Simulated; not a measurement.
Runs of the program on Zr. Symmetry: P6_3/mmc, No. 194, hexagonal system. The conventional cell has a = 3.232 Å, b = 3.232 Å, c = 5.147 Å, α = 90.00°, β = 90.00°, γ = 120.00°. Around Zr (site symmetry -6m2) lie 12 Zr at 3.18 to 3.23 Å.

```csv
task,level,spin,cell,k mesh,points for each segment of the path,gap on the mesh (eV),pressure (GPa),relaxed volume (Å³/atom)
band structure,RPBE,off,as given,9 × 9 × 5,14,none,2.7,-
band structure,PBEsol,"SOC, no magnetisation",as given,7 × 7 × 4,14,none,-3.2,-
relaxation of cell and atoms,LDA,off,relaxed,9 × 9 × 5,-,none,0.0,21.80
relaxation of cell and atoms,RPBE,off,relaxed,9 × 9 × 5,-,-,0.0,(c)
band structure,revPBE,off,as given,9 × 9 × 5,14,none,(a),-
relaxation of cell and atoms,RPBE+D3(BJ),off,relaxed,9 × 9 × 5,-,-,0.0,17.42
relaxation of cell and atoms,PBEsol,off,relaxed,9 × 9 × 5,-,-,0.0,(b)
band structure,LDA,"SOC, no magnetisation",as given,7 × 7 × 4,14,none,-6.0,-
```

Alike in all rows: potentials or basis built-in PAW; cutoff (eV) 420; smearing fermi-dirac 0.05 eV.

**Question.** Fill in the values left out.

**Answer.** (a) 2.1; (b) 22.47; (c) 23.95.

Caveats: the PAW data sets come from PBE, with cores solved anew for the run's functional, which leaves a small shift of forces and pressure; the plane-wave basis is chosen anew once the cell has moved, so the energies of steps on either side of that aren't comparable (some runs); the volume moved by over 15 % (some runs); the volume moved by -25 % from the deposited cell, more than functionals usually miss (some runs).

A k mesh can miss the band edges, and rows without SOC leave out spin-orbit coupling on Zr.

A gap of «none» marks a metal or a gap under the smearing width.

Cost: 8 timed runs behind this (inputs of 2 atoms) needed 3.7 to 29 s of wall time each (median 8.6 s), on 2 threads of Intel Xeon at 2.5 GHz (Skylake/Cascade Lake). For example: RPBE band structure, 3.7 s; revPBE band structure, 3.7 s; PBEsol cell relaxation, 8.1 s; LDA cell relaxation, 9.1 s; LDA band structure with spin-orbit coupling, 18 s; PBEsol band structure with spin-orbit coupling, 29 s. Each time covers all that its run computed. The hosts were shared with other jobs. The program was a development build.
